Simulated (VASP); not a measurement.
A run of VASP 6.6.1 is set up as follows.

The input INCAR:

```
SYSTEM = TaS2
PREC = Accurate
ENCUT = 520
EDIFF = 1E-6
ISMEAR = 0
SIGMA = 0.05
LREAL = .False.
LASPH = .True.
NELM = 150
ALGO = Normal
ISIF = 2
LWAVE = .False.
LCHARG = .False.
ISPIN = 2
MAGMOM = 1 1 0 0 0 0
LORBIT = 11
LMAXMIX = 4
LDAU = .True.
LDAUTYPE = 2
LDAUL = 2 -1
LDAUU = 2 0
LDAUJ = 0 0
LDAUPRINT = 1
GGA = PS
ISYM = 0
```

The input KPOINTS:

```
regular mesh
0
Gamma
  8 8 2
  0 0 0
```

File POSCAR:

```
TaS2                                    
1.0
    3.3155042805     -0.0002363683     -0.0005949279
   -1.6579571691      2.8690007443     -0.0072435134
   -0.0021546832     -0.0316442047     12.1452854882
  Ta              S             
     2     4
Direct
     0.9996563738647964    0.9979013752691080    0.2498317190863756
     0.0020753978654196    0.0000484149082698    0.7499058249662144
     0.3315835538148952    0.6616476960002797    0.1209325515032115
     0.6667558715471473    0.3300030216079051    0.6209402171358783
     0.3345738401461282    0.6677489720767843    0.3787840722789076
     0.6707069627616083    0.3363365201376568    0.8788926150294081
```

Potentials or basis: VASP PAW PBE potentials, release 64 (Ta_pv, S).

Command:

```bash
$ cat potpaw_PBE.64/Ta_pv/POTCAR potpaw_PBE.64/S/POTCAR > POTCAR
$ mpirun -np 1 vasp_std > vasp.out
```

Question: Estimate the net moment.

Answer: 0.42 μB per cell.

Question: Estimate the pressure.

Answer: 0.1 GPa.

Forces on the atoms (eV/Å):
```
Ta   0.002  0.001  0.007
Ta   0.004 -0.005  0.003
S   -0.004  0.006 -0.013
S    0.002  0.011  0.000
S    0.003 -0.007  0.006
S   -0.007 -0.006 -0.003
```

Caveat: the PAW data sets were made with another functional, which shifts forces and pressure a little. The run has no spin-orbit coupling, so splittings on Ta are missing.

The PBEsol+U single point behind this (6 atoms in its input) took 13 min (wall time) on one MPI rank of Intel Xeon Platinum 8375C (Ice Lake). The host was shared, so the time is rough.
